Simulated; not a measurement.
## HfB: convergence with k mesh

Crystal: HfB.

```
Hf B
1.0
     0.00000    2.31000    2.31000
     2.31000    0.00000    2.31000
     2.31000    2.31000    0.00000
Hf B
1 1
Direct
  0.49679 0.51141 0.50846
  0.99035 0.99461 0.99282
```

The cell isn't the ideal one: atoms moved at random, drawn with an rms of 0.05 Å.

- Program: an electronic-structure code
- Task: convergence study
- Functional: PBEsol
- Potentials or basis: built-in PAW
- Cutoff: 420 eV (not typed: the program's choice for these potentials)
- k mesh: 3 × 3 × 3
- Occupations: gaussian, width 0.05 eV
- Spin: no spin polarisation

These are the settings of the first run; the series varies k mesh, with any setting tied to it.

Hardware: 2 threads of Arm Neoverse N1, on a shared host.

| k mesh | energy less the tightest run, at zero smearing (meV/atom) | pressure (GPa) | largest force (eV/Å) | SCF cycles | CPU time (s) | peak memory (GiB) |
| --- | --- | --- | --- | --- | --- | --- |
| 3 × 3 × 3 | -18.52 | 22.98 | 1.181 | 7 | 1.9 | 0.27 |
| 4 × 4 × 4 | 66.97 | 25.17 | 0.909 | 7 | 3.3 | 0.29 |
| 5 × 5 × 5 | -5.12 | 25.23 | 1.141 | 6 | 5.5 | 0.31 |
| 6 × 6 × 6 | -5.72 | 24.33 | 1.276 | 7 | 9.1 | 0.34 |
| 7 × 7 × 7 | 9.45 | 24.03 | 1.171 | 7 | 12 | 0.37 |
| 9 × 9 × 9 | -1.52 | 24.50 | 1.260 | 7 | 26 | 0.46 |
| 11 × 11 × 11 | 2.60 | 24.16 | 1.183 | 7 | 48 | 0.59 |
| 14 × 14 × 14 | 1.39 | 24.14 | 1.189 | 7 | 96 | 0.91 |
| 16 × 16 × 16 | 0.00 | 24.29 | 1.212 | 7 | 170 | 1.2 |

Not settled before the last step: the energy (to 1 meV/atom), the pressure (to 0.1 GPa), the largest force (to 0.005 eV/Å). Meshes of other sizes hit other points, so gaps and Fermi surfaces needn't settle smoothly. The tightest run that finished is the yardstick and may itself not be fully converged.

Caveat, for the tightest run too: the PAW data sets come from PBE, with cores solved anew for the run's functional, which leaves a small shift of forces and pressure. Spin-orbit coupling is left out, which matters for the levels of Hf.
